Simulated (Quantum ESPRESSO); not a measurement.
# TiNi in Quantum ESPRESSO: the effect of target pressure

Crystal: TiNi.

```
CELL_PARAMETERS angstrom
2.98807 0.00000 0.00000
0.00000 2.98807 0.00000
0.00000 0.00000 2.98807
ATOMIC_POSITIONS crystal
Ni 0.00000 0.00000 0.00000
Ti 0.50000 0.50000 0.50000
```

The cell comes from a database or a generator and needn't be the stable form of this composition.

Alike in all runs:

```yaml
Program: Quantum ESPRESSO 7.5
Task: phonons
Functional: PBEsol
Potentials_or_basis: PseudoDojo 0.4.1 SR PBEsol standard
Cutoff: 1333 eV
Density_cutoff: 5333 eV
k_mesh: 6 × 6 × 6
Occupations: cold, width 0.2 eV
Spin: collinear spin, ferromagnetic start
Starting_moments: "[1.0, 1.0] μB"
```

Each run relaxes the cell or the atoms first.

```tsv
target pressure	relaxed volume (Å³/atom)	moment (μB)	highest phonon frequency (cm⁻¹)
0 GPa	13.11	0.37	212
5 GPa	12.76	0.26	226
10 GPa	12.45	0.12	239
20 GPa	11.92	0.00	260
40 GPa	?	?	?
```

What does the run with target pressure 40 GPa give?

Relaxed volume 11.13 Å³/atom; moment 0.00 μB; highest phonon frequency 294 cm⁻¹.

Worked out: In Murnaghan's law V^(-B') rises as a straight line in P. The other rows fit best with B' = 3.6, V0 = 13.11 Å³/atom and B0 = 176 GPa, which gives 11.11 Å³/atom at 40 GPa, against the run's 11.13. A parabola through the other rows of the moment, of slope 0.0132 μB per GPa there, extrapolates to 0.05 μB, against the run's 0.00. A parabola through the other rows of the highest phonon frequency, of slope 0.658 cm⁻¹ per GPa there, extrapolates to 285 cm⁻¹, against the run's 294.

Caveats: the mesh is thin for the phonons of a metal; the cell is more than 3 GPa from zero pressure, which shifts response properties (some runs); the volume moved by over 15 % at a fixed basis, so the end points are rough (some runs).

Timing: 5 timed runs behind this (PBEsol phonon) took 3.2 to 4.3 min of wall time each (median 3.9 min), on 4 MPI ranks of AMD EPYC 7R13 (Zen 3). The hosts were shared with other jobs, which can slow a run.
